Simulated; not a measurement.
BaAu₂ under strain

Method: DFT r2SCAN, scalar-relativistic, plane waves, PAW. (500 eV cutoff, 12×12×12 k-mesh, Gaussian smearing of 0.10 eV, no spin polarisation)

Reference structure (relaxed):

```xyz
3
Lattice="4.8378 0.0000 0.0000 -2.4189 4.1896 0.0000 0.0000 0.0000 4.2017" Properties=species:S:1:pos:R:3 pbc="T T T"
Ba    0.0000    0.0000    0.0000
Au    0.0000    2.7931    2.1009
Au    2.4189    1.3965    2.1009
```

Deformation: all cell vectors scaled alike, the atoms relaxed, all within the symmetry that the strain leaves. Energies are extrapolated to zero smearing.

Spin–orbit coupling is left out, which can shift energies with elements as heavy as these.

```tsv
strain (%)	ΔE (meV/atom)	a (Å)	b (Å)	c (Å)
-6.0	206.1	4.548	4.548	3.950
-4.0	84.0	4.644	4.644	4.034
-2.0	19.3	4.741	4.741	4.118
+0.0	0.0	4.838	4.838	4.202
+2.0	16.5	4.935	4.935	4.286
+4.0	60.9	5.031	5.031	4.370
+6.0	126.6	5.128	5.128	4.454
```

Problem. What stiffness (1/V) d²E/dε² at zero strain does a cubic fit over all points give?

Solution. A cubic fit gives (1/V) d²E/dε² = 523 GPa at zero strain (nine times the bulk modulus at fixed shape).

Cost: 7 runs of about 9.9 core-minutes in all, on Arm Neoverse N1 (shared hosts).